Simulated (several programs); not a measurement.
## What each method gives for CaCl2 (Pnnm)

A 6-atom cell of CaCl2 started from a crystallographic database, relaxed with r2SCAN in the unnamed code, was computed with several methods. Space group Pnnm (No. 58), orthorhombic; conventional cell a = 6.247 Å, b = 6.492 Å, c = 4.153 Å, 28.07 Å³ an atom. Ca is surrounded by 6 Cl at 2.74–2.75 Å; Cl is surrounded by 3 Ca at 2.74–2.75 Å. Spin-unpolarised throughout; all numbers are computed.

```
Ca Cl
1.0
     6.24700    0.00000    0.00000
     0.00000    6.49208    0.00000
     0.00000    0.00000    4.15322
Ca Cl
2 4
Cartesian
  0.0000 0.0000 0.0000
  3.1235 3.2460 2.0766
  1.7003 2.1584 0.0000
  4.5467 4.3337 0.0000
  4.8238 1.0877 2.0766
  1.4232 5.4044 2.0766
```

Gaps and times are for a single point on this cell; volume and bulk modulus come from each method's own relaxation or energy curve at fixed shape, which is too stiff where a cell has free coordinates or axes. Times are rough, from shared hosts (AMD EPYC 7R13 Processor; Arm Neoverse V2; NVIDIA H100 80GB HBM3), and each method has its own mesh and cell size. A double dagger marks a value from a curve with shape and coordinates held. PM6 (MOPAC), PM7 (MOPAC), GFN1-xTB (tblite), GFN2-xTB (tblite) treat a cluster of cells at its zone centre, which samples few k points: where these miss a band edge, the gap comes out too large for that reason alone. Gaps from k meshes are read at a limited set of points (mesh, symmetry points, PBE's band edges), so each method's own least gap may be somewhat smaller. xTB and the PM methods were fitted mostly to molecules, and can miss a solid's gap by electronvolts. Minimal bases can be far off for gaps. Times withheld (a dash) come from other jobs, hosts and meshes; the meshes of hybrids and Hartree-Fock don't converge their gaps to the digits shown. d marks a direct gap, i an indirect one (no mark: not told apart), a dash a value that wasn't computed or didn't pass its checks.

| method | kind | gap (eV) | own volume (Å³/atom) | bulk modulus (GPa) | atoms computed | processor time |
| --- | --- | --- | --- | --- | --- | --- |
| PBEsol | semilocal | – | 27.34 | – | 6 | – |
| light PBE (260 eV, its own mesh) | light plane-wave | 5.45 d | – | – | 6 | 2.1 s |
| GFN1-xTB (tblite) | tight binding | 2.40 | – | – | cluster | – |
| GFN2-xTB (tblite) | tight binding | 3.62 | – | – | cluster | – |
| PM7 (MOPAC) | semi-empirical | 6.35 | – | – | cluster | – |
| PM6 (MOPAC) | semi-empirical | 8.61 | – | – | cluster | – |
| PBE/SZV (CP2K) | small basis | 4.35 d | – | – | 6 | – |
| LDA | semilocal | 5.16 d | 25.63 | – | 6 | – |
| PBE | semilocal | 5.44 d | 29.13 | 33‡ | 6 | – |
| PBE/DZVP (CP2K) | small basis | 5.37 d | 29.03‡ | 33‡ | 6 | – |
| DDH-PBE0 | hybrid | 8.71 d | – | – | 6 | – |
| r2SCAN | semilocal | 6.02 d | 28.07 | 37‡ | 6 | – |
| HSE06 | hybrid | 7.03 d | – | – | 6 | – |
| Hartree-Fock | exact exchange | 14.16 d | – | – | 6 | – |
| PBE0 | hybrid | 7.79 d | – | – | 6 | – |

Against HSE06 (7.03 eV) the nearest gap at the points sampled is that of PM7 (MOPAC) (-0.68 eV) and the farthest that of Hartree-Fock (+7.13 eV). HSE06 is only a yardstick of convenience: for gaps this wide it usually falls short of measured ones, so a larger value can be the better one.

Volumes against r2SCAN's: PBEsol -2.6 %, LDA -8.7 %, PBE +3.8 %.

Runs without a result: GLLB-SC (GPAW) (single point).
